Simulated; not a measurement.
NbMoW:

```
W Mo Nb
1.0
     0.00000    2.27316    6.80817
     1.60428    0.00000    6.80817
     1.60428    2.27316    0.00000
W Mo Nb
1 1 1
Direct
  0.66307 0.66307 0.33693
  0.00325 0.00325 0.99675
  0.33368 0.33368 0.66632
```

The cell comes from a database or a generator and needn't be the stable form of this composition.

- Program: an electronic-structure code
- Task: single point
- Functional: PBEsol
- Potentials or basis: built-in PAW
- Cutoff: 420 eV (not typed: the program's choice for these potentials)
- k mesh: 10 × 10 × 10
- Occupations: fermi-dirac, width 0.05 eV
- Spin: no spin polarisation

On this cell: pressure -7.1 GPa; largest force 0.173 eV/Å; band gap on the k mesh none (metal or under the smearing width).

The same run follows on a disturbed copy (atoms moved at random, drawn with an rms of 0.05 Å):

```xyz
3
Lattice="0.0000 2.2732 6.8082 1.6043 0.0000 6.8082 1.6043 2.2732 0.0000" Properties=species:S:1:pos:R:3 pbc="T T T"
W     1.6180    2.2246    9.0485
Mo    1.6062    2.2398    0.0844
Nb    1.6224    2.2788    4.5385
```

Problem. What does the disturbed cell give?

Solution. The energy (extrapolated to zero smearing) moves by +6.2 meV/atom; pressure -6.6 GPa; largest force 0.522 eV/Å; band gap on the k mesh none (metal or under the smearing width).

Forces on the atoms (eV/Å):
```
W   -0.023  0.238  0.159
Mo   0.070  0.031 -0.516
Nb  -0.048 -0.269  0.358
```

Stress tensor (GPa, compression positive):
```
-6.82 -0.01 -0.08
-0.01 -6.66  0.06
-0.08  0.06 -6.48
```

Caveats: the PAW data sets come from PBE, with cores solved anew for the run's functional, which leaves a small shift of forces and pressure.

Cost: of two timed runs behind this (PBEsol single point; inputs of 3 atoms), the shorter took 14 s of wall time and the longer 28 s, on one thread of Intel Xeon at 2.3 GHz. Launch command: `dft run input.yaml --threads 1 --pin off --max-ram 3584MiB --backend cpu --events-out ev --progress --plain --runs-dir out`. The hosts were shared, so the times are rough. The program was a development build.
